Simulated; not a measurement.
Hf, hcp: geometry optimisation

Computed with DFT, revPBE, plane waves (420 eV) with PAW, scalar-relativistic. The PAW files were generated under PBE, with cores re-solved for the functional.

k-point mesh 11×11×6, Fermi-Dirac smearing 0.1 eV, no spin polarisation. Cell and atoms relax.

Starting structure:

```cif
data_structure
_symmetry_space_group_name_H-M 'P 1'
_symmetry_Int_Tables_number 1
_cell_length_a 3.1967
_cell_length_b 3.1967
_cell_length_c 5.0578
_cell_angle_alpha 90.000
_cell_angle_beta 90.000
_cell_angle_gamma 120.000
_cell_volume 44.76
loop_
_atom_site_label
_atom_site_type_symbol
_atom_site_fract_x
_atom_site_fract_y
_atom_site_fract_z
_atom_site_occupancy
Hf1 Hf 0.33333 0.66667 0.25000 1
Hf2 Hf 0.66667 0.33333 0.75000 1
```

**Question.** The pressure at the start is 2.9 GPa. By how much does the volume change?

**Answer.** From 22.38 to 23.00 Å³ per atom, 2.8 %. The final cell has a = 3.225 Å, c = 5.106 Å (c/a = 1.583).

**Question.** How much energy does the relaxation gain?

**Answer.** 5.5 meV per atom.

Path of the relaxation (the plane waves are chosen anew near the end, which can shift the energy a little):

```json
{"step": "0", "E − E(final) (meV/atom)": "5.55", "V (Å³/atom)": "22.380", "P (GPa)": "2.94", "max force (eV/Å)": "0.000"}
{"step": "1", "E − E(final) (meV/atom)": "0.21", "V (Å³/atom)": "23.026", "P (GPa)": "-0.13", "max force (eV/Å)": "0.000"}
{"step": "2", "E − E(final) (meV/atom)": "0.19", "V (Å³/atom)": "22.998", "P (GPa)": "0.00", "max force (eV/Å)": "0.000"}
{"step": "3", "E − E(final) (meV/atom)": "0.00", "V (Å³/atom)": "22.998", "P (GPa)": "0.00", "max force (eV/Å)": "0.000"}
```

Time and hardware: the revPBE relaxation behind this (2 atoms in its input) took 7.9 s (wall time) on 4 threads (processor not recorded). The program was a development build.
